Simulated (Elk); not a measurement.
# LaS: the cost of one run

Program: Elk 11.2.3 (patched build). Level of theory: DFT LDA, all-electron APW+lo, scalar-relativistic unless said. These are calculated values, not measurements.

### Step 1. Starting point

It takes space group Fm-3m (No. 225, cubic). The conventional cell has a = 5.854 Å, b = 5.854 Å, c = 5.854 Å, α = 90.00°, β = 90.00°, γ = 90.00°. Around La (site symmetry m-3m) lie 6 S at 2.93 Å. S (site symmetry m-3m) is surrounded by 6 La at 2.93 Å.

As a file:

```xyz
2
Lattice="0.0000 2.9270 2.9270 2.9270 0.0000 2.9270 2.9270 2.9270 0.0000" Properties=species:S:1:pos:R:3 pbc="T T T"
La    0.0000    0.0000    0.0000
S     2.9270    2.9270    2.9270
```

Cartesian axes are those of the input's lattice vectors. The structure goes back to a database entry.

### Step 2. Reference run, ground state, Elk

Contents of elk.in:

```
tasks
  0

xctype
  3

rgkmax
  7.5

gmaxvr
  14.0

lmaxapw
  9

lmaxo
  7

lmaxi
  2

nrmtscf
  1.5

lradstp
  4

nempty
  5

epspot
  1e-06

epsengy
  0.0001

maxscl
  150

swidth
  0.001

sppath
  './'

avec
  0.00000000000 5.53122836678 5.53122836678
  5.53122836678 0.00000000000 5.53122836678
  5.53122836678 5.53122836678 0.00000000000

atoms
  2
  'La.in'
  1
  0.000000000000 0.000000000000 0.000000000000   0.000 0.000 0.000
  'S.in'
  1
  0.500000000000 0.500000000000 0.500000000000   0.000 0.000 0.000

ngridk
  8 8 8
```

The species files are Elk's own, with muffin-tin radii of La 2.8, S 2.2 bohr and local orbitals added for La f, S d.

Command:

```sh
> OMP_NUM_THREADS=1 elk
```

Q: Estimate wall time and peak memory on 1 thread of Arm Neoverse V1, shared host.

About 9.4 s, with a peak of 0.07 GiB.
